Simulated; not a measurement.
**MgSe: stiffness from a series of strains**

```xyz
4
Lattice="4.2215 0.0000 0.0000 -2.1107 3.6559 0.0000 0.0000 0.0000 6.8167" Properties=species:S:1:pos:R:3 pbc="T T T"
Mg    2.1107    1.2186    3.3969
Mg    0.0000    2.4373    6.8052
Se    2.1107    1.2186    5.9761
Se    0.0000    2.4373    2.5678
```

Atom numbers follow the list: Mg1, Mg2, Se3, Se4.

The cell is the one relaxed in the Materials Project (mp-1018040), not relaxed further here; entries there can be hypothetical.

Method: DFT, PBE, all-electron LAPW, scalar-relativistic.

The runs use a Γ-centred 7×7×4 k mesh, Fermi–Dirac smearing of 0.01 eV, basis error target 0.5 meV/atom, no spin polarisation.

The strain is applied along the Cartesian axes of the cell as listed (γ is the engineering shear, twice εxy = εyz = εzx). Fractional coordinates are held (clamped ions).

σ is the change of stress from the unstrained cell, whose pressure is 1.13 GPa (positive in compression); in σ tension is positive, so slopes are stress–strain coefficients at that pressure.

Only quantities that a quadratic follows smoothly over the whole series are listed; rougher ones are left out.

```csv
γ,σxy (GPa),σyz (GPa)
-0.0300,-1.00,-0.64
-0.0200,-0.67,-0.43
-0.0100,-0.33,-0.21
0.0000,0.00,0.00
0.0100,0.33,0.21
0.0300,0.98,0.63
```

Question: Fit the series and read off the stiffness at zero strain.

Answer: Least-squares fits y = p0 + p1 x + p2 x² to the rows give σxy (GPa): p1 = 33, p2 = -12; σyz (GPa): p1 = 21.2, p2 = -6.

Question: One run, at γ = 0.0200, is withheld. Predict its row.

Answer: The fits give 0.66, 0.42; the run gave 0.66, 0.42.

Timing: 7 timed runs behind this (inputs of 4 atoms) took 73 s to 3.3 min of wall time each (median 3 min), on one thread of Arm Neoverse V1. Launch command of the longest: `dft run input.yaml --threads 1 --pin off --max-ram 6144MiB --backend cpu --events-out ev --progress --plain --runs-dir out`. The hosts were shared, so the times are rough. The program was a development build.
